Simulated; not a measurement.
A 3-atom cell of K₂Te started from a crystallographic database, relaxed with r2SCAN, was run in a PAW code under altered settings. All numbers are computed, without spin polarisation but where a row says otherwise.

```xyz
3
Lattice="0.0000 4.0909 4.0909 4.0909 0.0000 4.0909 4.0909 4.0909 0.0000" Properties=species:S:1:pos:R:3 pbc="T T T"
K     2.0454    2.0454    2.0454
K     6.1363    6.1363    6.1363
Te    0.0000    0.0000    0.0000
```

The base run's other keys:
```yaml
kpoints:
  mp_grid: { grid: [4, 4, 4] }
hamiltonian:
  xc: pbesol
scf:
  occupations: { method: fixed }
  n_extra_bands: 4
```

It takes 6 iterations with 2685 plane waves at 420 eV and 8 k points, and leaves a mean stress of -0.44 GPa. The gap over this mesh is 2.091 eV. It ran on 4 threads of Intel(R) Xeon(R) 6975P-C (Granite Rapids), on a shared host.

Outcomes, with energy and stress as changes against the base:
```
                                    setting            outcome  ΔF (meV/atom)  Δ mean stress (GPa)  gap on the mesh (eV)  iterations  wall time
       scf.convergence.dr2_threshold: 1e-12          converged            0.0                 0.00                 2.091           9     0.79 s
                        hamiltonian.xc: lda          converged              –                -0.86                 1.938           6     0.71 s
                        scf.mixing.ndim: 30          converged            0.0                 0.00                 2.091           6     0.84 s
                     basis.ecutrho_ratio: 8          converged            0.0                 0.00                 2.091           6     0.84 s
hamiltonian.xc: r2scan (cutoff then 500 eV)          converged              –                +0.44                 2.591           6      1.4 s
                           basis.xc_grid: 3          converged            0.0                 0.00                 2.091           6     0.65 s
                       scf.mixing.beta: 1.0          converged            0.0                 0.00                 2.091           6     0.52 s
            kpoints.mp_grid.grid: [5, 5, 5]          converged           -0.2                 0.00                 2.093           6     0.55 s
             crystal.symmetry.detect: false          converged            0.0                 0.00                 2.091           6      1.4 s
                      scf.mixing.beta: 0.05          converged            0.0                 0.00                 2.091           8     0.64 s
                scf.occupations: cold 0.001          converged            0.0                 0.00                 2.091           6     0.62 s
         kpoints.mp_grid.shift: [0, 0, 0.5]  converged, warned           -0.3                 0.00                 2.414           6     0.62 s
          scf.mixing.preconditioner: kerker          converged            0.0                 0.00                 2.091           8     0.73 s
                            scf.n_bands: 12            refused              –                    –                     –           –     0.02 s
```
A dash marks a value that wasn't obtained or can't be compared. Stress is positive in compression. Its mean hides that meshes of lower symmetry stress the axes unequally. The base took 0.56 s.

- hamiltonian.xc: lda. The mean stress moves by -0.86 GPa and the gap on the mesh by -0.153 eV (to 1.938). It's another functional on the same cell, so totals aren't comparable.
- hamiltonian.xc: r2scan. The cutoff follows the functional, from 420 to 500 eV. The mean stress moves by +0.44 GPa and the gap on the mesh by +0.500 eV (to 2.591). It's another functional on the same cell, so totals aren't comparable.
- kpoints.mp_grid.shift: [0, 0, 0.5]. The free energy moves by -0.3 meV an atom, the mean stress by 0.00 GPa and the gap on the mesh by +0.323 eV (to 2.414). The mesh breaks the crystal's symmetry, so the stress, and any force that symmetry no longer fixes, lose it too. The gap changes mostly because other points are sampled; a mesh that misses a band edge overestimates it. Warned: symmetry narrowed by mesh.
- scf.n_bands: 12. The input is refused before any iteration. Error: YAML parse error: line 17 column 3: unknown field `n_bands`, expected one of max_iter, algorithm, n_extra_bands, self_checks, convergence, lower_state_search, omitted_lower_state_checks, lower_solution_reach, mixing, occupations, eigensolver, initial_density, exx

Within 1 meV an atom, 0.1 GPa and 0.005 eV of the base stay: scf.convergence.dr2_threshold: 1e-12; scf.mixing.ndim: 30; basis.ecutrho_ratio: 8; basis.xc_grid: 3; scf.mixing.beta: 1.0; kpoints.mp_grid.grid: [5, 5, 5]; crystal.symmetry.detect: false; scf.mixing.beta: 0.05; scf.occupations: cold 0.001; scf.mixing.preconditioner: kerker.

Spin-orbit coupling is left out, which matters wherever the heavy atoms make up the band edges.
